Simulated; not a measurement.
Kick test of a cell of Cu2O

It was relaxed at this level from a cell as deposited in COD.

These are results of DFT PBE, scalar-relativistic, plane waves, PAW, not measurements. Settings: cutoff 420 eV, Γ-centred mesh 8×8×8 on the computed 6-atom cell, Gaussian smearing of 0.02 eV; no spin polarisation.

The cell below (6 atoms, space group Pn-3m (No. 224)) is relaxed within its symmetry.

```xyz
6
Lattice="4.2982 0.0000 0.0000 0.0000 4.2982 0.0000 0.0000 0.0000 4.2982" Properties=species:S:1:pos:R:3 pbc="T T T"
Cu    1.0746    1.0746    1.0746
Cu    1.0746    3.2237    3.2237
Cu    3.2237    3.2237    1.0746
Cu    3.2237    1.0746    3.2237
O     0.0000    0.0000    0.0000
O     2.1491    2.1491    2.1491
```

For the test a repeat of it with 12 atoms (edges 4.30, 4.30, 8.60 Å) was strained at random (σ = 1.5 % a component), the atoms were moved at random (σ = 0.05 Å), and all was relaxed again on a coarse 4×4×2 mesh (in the run’s order of axes) with 0.10 eV smearing, with no symmetry imposed.

No Hubbard U is applied to the 3d shell of Cu.

Question: Is the structure stable against such a distortion?

Answer: It returns, within 1 meV/atom of the unmoved cell on that mesh and with the same symmetry when read at 0.1 Å (P1 at 0.01 Å, so small strains and shifts remain). So it is stable against the distortions that fit this cell and that this random move excites. Modes that don't fit the cell aren't tested.

Wall times, where recorded: PBE single point (12 atoms), 12 s; PBE cell relaxation (2 runs, 6 to 12 atoms), 59 s to 3.3 min each. They ran on one thread of Arm Neoverse V2. Launch command: `dft run input.yaml --threads 1 --pin off --max-ram 2560MiB --backend cpu --events-out ev --progress --plain --runs-dir out`. The times give a sense of scale, and aren't a controlled comparison. The hosts were shared with other jobs. The program was a development build.
